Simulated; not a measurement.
## InGaN₂: a film clamped to a substrate

Method: DFT PBEsol, scalar-relativistic, plane waves, PAW. Settings: plane waves to 420 eV, k-mesh 12×12×6 (Γ-centred), Gaussian smearing 0.03 eV. No spin polarisation. Energies are free energies at this smearing, counted from the undisturbed cell; pressure is positive in compression.

Reference structure (relaxed at this level; it needn't be the usual structure):

```
CELL_PARAMETERS angstrom
3.35356 0.00000 0.00000
-1.67678 2.90426 0.00000
0.00000 0.00000 5.49971
ATOMIC_POSITIONS crystal
In 0.00000 0.00000 0.99711
Ga 0.66667 0.33333 0.49592
N 0.66667 0.33333 0.14601
N 0.00000 0.00000 0.60256
```

The cell (4 atoms, V0 = 53.57 Å³) is strained by p along both x and y and by q along z, fractional coordinates fixed. τp = (1/V0) ∂E/∂p = (σxx + σyy)(1 + p)(1 + q) and τq = (1/V0) ∂E/∂q = σzz(1 + p)², with tension positive.

```
     p q  ΔE (meV/atom)  τp (GPa)  τq (GPa)
 0.000   0.000           0.00     -0.01      0.00
-0.025   0.000          22.89    -22.80     -3.24
 0.025   0.000          19.44     17.87      2.78
 0.000  -0.025          10.56     -3.17    -10.50
 0.000   0.025           9.04      2.83      8.32
```

**Question.** Get the second derivatives of the energy density.

**Answer.** Central differences give A = ∂τp/∂p = 813 GPa (C11 + C22 + 2 C12), C = ∂τq/∂q = 376 GPa (C33) and the cross term B = ∂τq/∂p = 120 GPa (C13 + C23); ∂τp/∂q = 120 GPa must equal B, and any difference shows higher-order terms. The ions are clamped.

**Question.** A film of this crystal grows with z along the normal on a substrate that imposes p. How does its thickness respond, and what does the misfit cost?

**Answer.** Count p and q from the stress-free cell. A free surface needs τq = 0, so q = −(B/C) p = -0.32 p. The energy density left is (A − B²/C) p²/2 = M p², with the biaxial modulus M = 387 GPa; a misfit of 1 % costs 3.24 meV/atom, against 3.40 meV/atom if the thickness were held.

At p = 0.050 the energies along q are 93.0 (q = -0.050), 70.9 (q = -0.025), 71.8 (q = 0.000), 91.0 (q = 0.025), 124.4 (q = 0.050) meV/atom.

**Question.** Does the linear rule hold at this misfit?

**Answer.** A parabola through the lowest point and its neighbours has its minimum at q = -0.014, 68.4 meV/atom. With the stress left in the starting cell, τp0 and τq0, linear elasticity gives q = −(τq0 + Bp)/C = -0.016 and E = V0(τp0 p + τq0 q + Ap²/2 + Bpq + Cq²/2)/N = 80.9 meV/atom. The energies differ by more than a tenth, so the quadratic law fails here: the gap holds the anharmonic part, with some error from the wide steps. Cubic terms also shift the vertex of so wide a parabola.

Forces appear on the atoms along this scan, and letting them relax would lower the energy and soften the response. The gap closes along the scan, which can put kinks into the curve.

The film recovers little of its misfit energy by changing thickness, 3.24 against 3.40 meV/atom at 1 %, because the in-plane and axial strains are only weakly coupled. In the tetrahedral network, in-plane tension stretches the basal cation–N bonds, and thinning the film can offset this only by flattening the tetrahedra and compressing the axial bonds. Compression costs more than equal tension along both directions, as expected when short-range repulsion steepens while stretched bonds weaken. The same asymmetry explains why the harmonic estimate at the larger tensile misfit, 80.9 meV/atom, lies above the scanned minimum of 68.4. Free internal coordinates would probably increase the thinning per unit misfit, since the axial bonds could then keep their length more easily. The gap closure is probably premature: tension lowers the antibonding, cation-s-rich conduction-band edge, but PBEsol already places it too close to the valence band. The elastic energies alone don't give a critical thickness, which also depends on the cost of dislocations.

Cost: 25 of the runs behind this (PBEsol single point; inputs of 4 atoms) took 5.6 to 9.9 s of wall time each (median 6.9 s), on 1 to 2 threads of Arm Neoverse V1 or Intel Xeon 6975P-C (Granite Rapids). Launch command of the longest: `dft run input.yaml --threads 2 --pin off --max-ram 5120MiB --backend cpu --events-out ev --progress --plain --runs-dir out`. The hosts were shared, so the times are rough. The program was a development build.
